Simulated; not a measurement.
Input of a run:

The input input.yaml:

```yaml
crystal:
  lattice:
    - [0.0, 3.218, 3.218]
    - [3.218, 0.0, 3.218]
    - [3.218, 3.218, 0.0]
  atoms:
    - { symbol: La, position: [0.0, 0.0, 0.0] }
    - { symbol: Te, position: [0.5, 0.5, 0.5] }
hamiltonian:
  xc: lda
  pseudopotentials: { kind: paw }
  hubbard: { sites: [{ species: La, l: f, u_eff: 5.0 }] }
kpoints:
  mp_grid: { grid: [7, 7, 7] }
  band_path:
    path:
      - [[0.0, 0.0, 0.0], [0.5, 0.0, 0.5], [0.5, 0.25, 0.75], [0.375, 0.375, 0.75], [0.0, 0.0, 0.0], [0.5, 0.5, 0.5], [0.625, 0.25, 0.625], [0.5, 0.25, 0.75], [0.5, 0.5, 0.5], [0.375, 0.375, 0.75]]
      - [[0.625, 0.25, 0.625], [0.5, 0.0, 0.5]]
    npoints: 14
scf:
  occupations: { method: fermi_dirac, width: 0.05 }
  n_extra_bands: 6
output:
  forces: true
  stress: true
  eigenvalues: true
  fatbands: false
```

Potentials or basis: built-in PAW.

Launch:

```console
$ dft run input.yaml --threads 2 --pin off --max-ram 5632MiB --backend cpu --events-out ev --progress --plain --runs-dir out
```

Q: Estimate the pressure.

A: -1.8 GPa.

Q: Predict the band gap on the k mesh.

A: None (metal or under the smearing width).

Eigenvalues of the final occupation matrices:
| site | spin | trace | eigenvalues |
| --- | --- | --- | --- |
| site 1 | 1 | 0.04 | 0.00 0.00 0.00 0.00 0.01 0.01 0.01 |

Caveat: the magnetic or orbital state may not be the lowest; spin-orbit coupling is left out, which moves the levels of the heavy elements; U without spin polarisation on a metal has little footing; the PAW data sets come from PBE, with cores solved anew for the run's functional, which leaves a small shift of forces and pressure; the U is typed as a test and isn't derived for this compound.

Time and hardware: the LDA+U band structure behind this (2 atoms in its input) needed 3.8 s of wall time on 2 threads of Arm Neoverse V2, with a peak memory of 0.44 GiB. The host was shared, and the program was a development build.
